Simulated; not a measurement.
CHCl3 on a (111) slab of Ge (Fd-3m (No. 227)), 4 planes, outer planes Ge (top) and Ge (bottom), 1 a cell of 56.3 Å², relaxed and still whole (its atoms last):

```yaml
crystal:
  lattice:
    - [8.06015, 0.00000, 0.00000]
    - [-4.03007, 6.98029, 0.00000]
    - [0.00000, 0.00000, 23.81528]
  atoms:
    - { symbol: Ge, position: [0.66667, 0.33333, 0.33592] }
    - { symbol: Ge, position: [0.66667, 0.83333, 0.33592] }
    - { symbol: Ge, position: [0.16667, 0.33333, 0.33592] }
    - { symbol: Ge, position: [0.16667, 0.83333, 0.33592] }
    - { symbol: Ge, position: [0.50000, 0.50000, 0.37046] }
    - { symbol: Ge, position: [0.50000, 0.00000, 0.37046] }
    - { symbol: Ge, position: [0.00000, 0.50000, 0.37046] }
    - { symbol: Ge, position: [0.00000, 0.00000, 0.37046] }
    - { symbol: Ge, position: [0.00228, 0.50125, 0.47939] }
    - { symbol: Ge, position: [0.00000, 0.00000, 0.47962] }
    - { symbol: Ge, position: [0.49875, 0.50103, 0.47939] }
    - { symbol: Ge, position: [0.49897, 0.99772, 0.47939] }
    - { symbol: Ge, position: [0.83297, 0.66620, 0.51146] }
    - { symbol: Ge, position: [0.83322, 0.16703, 0.51146] }
    - { symbol: Ge, position: [0.33333, 0.66667, 0.51469] }
    - { symbol: Ge, position: [0.33380, 0.16678, 0.51146] }
    - { symbol: Cl, position: [0.58216, 0.09403, 0.65803] }
    - { symbol: C, position: [0.66667, 0.33333, 0.63562] }
    - { symbol: Cl, position: [0.51187, 0.41784, 0.65803] }
    - { symbol: Cl, position: [0.90597, 0.48813, 0.65803] }
    - { symbol: H, position: [0.66667, 0.33333, 0.58957] }
```

The calculation used an electronic-structure code, DFT PBE+D3(BJ), scalar-relativistic, plane waves, PAW. Cutoff 420 eV; k points 3×3×1 on the computed 21-atom cell (Γ-centred); Gaussian smearing, width 0.10 eV; no spin polarisation. The cell repeats along c with a dipole correction in the vacuum.

It binds with 0.41 eV a molecule against the clean slab and the free molecule (no zero-point or thermal terms); its shortest contact is H–Ge 2.98 Å. Take first-order desorption with no barrier to adsorption, no reaction on the face and an assumed prefactor of 10^13 s⁻¹.

**Question.** How long does a molecule stay at 400 K?

**Answer.** τ = ν⁻¹·exp(E/k_BT) with k_BT = 0.0345 eV: E/k_BT = 11.9, so τ ≈ 1×10^-8 s. At about one hit a site a second (10⁻⁶ mbar) the coverage is near τ × 1 s⁻¹, so a layer needs roughly 7×10^1 mbar.

**Question.** Where does its peak lie in a desorption experiment heated at 1 K/s?

**Answer.** The peak obeys E/(k_B·T_p²) = (ν/β)·exp(−E/k_BT_p). Solving gives T_p ≈ 151 K (E/k_BT_p = 31.5). An error of 0.1 eV in E moves it by about 37 K, and larger molecules have larger prefactors, which lowers it.

**Question.** Is this physisorption or chemisorption?

**Answer.** The tightest contact, Cl–Ge 3.93 Å, is 1.77 times the sum of covalent radii, and deformation and lateral interaction add up to -0.01 eV; about 0.02 e cross the plane between them. This is physisorption.

The clean reference is an ideal cut relaxed in this small cell. Real faces with dangling bonds reconstruct or are passivated, and a lower clean face would weaken the binding, shorten τ and lower T_p.

Wall times, where recorded: PBE+D3(BJ) cell relaxation (2 atoms), 4.9 s; PBE+D3(BJ) single point (3 runs, 5 to 21 atoms), 2.6 to 11 s each; PBE+D3(BJ) relaxation (5 runs, 5 to 21 atoms), 18 s to 18 min each. They ran on 4 threads of various Arm Neoverse and Intel Xeon processors. Launch command of the longest: `dft run input.yaml --threads 4 --pin off --max-ram 12288MiB --backend cpu --events-out ev --progress --plain --runs-dir out`. This isn't a like-for-like benchmark. The hosts were shared, and the program was a development build.
